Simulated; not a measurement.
**LDA, PBE, PBEsol and r²SCAN on ScAg**

```
Sc Ag
1.0
     3.41200    0.00000    0.00000
     0.00000    3.41200    0.00000
     0.00000    0.00000    3.41200
Sc Ag
1 1
Cartesian
  1.7060 1.7060 1.7060
  0.0000 0.0000 0.0000
```

Atom numbers follow the list: Sc1, Ag2.

The cell is COD entry 1509537, as deposited and not checked against the literature; nothing was relaxed.

One fixed cell is solved with several functionals by all-electron LAPW, scalar-relativistically. A positive pressure means that the functional wants a larger cell.

Numerical set-up: a Γ-centred 12×12×12 k mesh, Fermi–Dirac smearing of 0.03 eV, basis error target 1 meV/atom, no spin polarisation.

| setting | P (GPa) | lowest level at Γ above −25 eV, from the valence-band top or, without a gap, the Fermi level (eV) |
| --- | --- | --- |
| PBE | 1.87 | -6.84 |
| LDA | -5.76 | -6.86 |
| PBEsol | ? | -6.87 |
| r²SCAN | ? | -7.22 |

(1) What belongs in the row "PBEsol", column "P (GPa)"?

(2) Fill in "P (GPa)" for the row "r²SCAN".

## Answers

(1) -2.31.

(2) 0.23.

Cost: 4 timed runs behind this (inputs of 2 atoms) took 12 to 17 s of wall time each, on one thread (processor not recorded). The program was a development build.
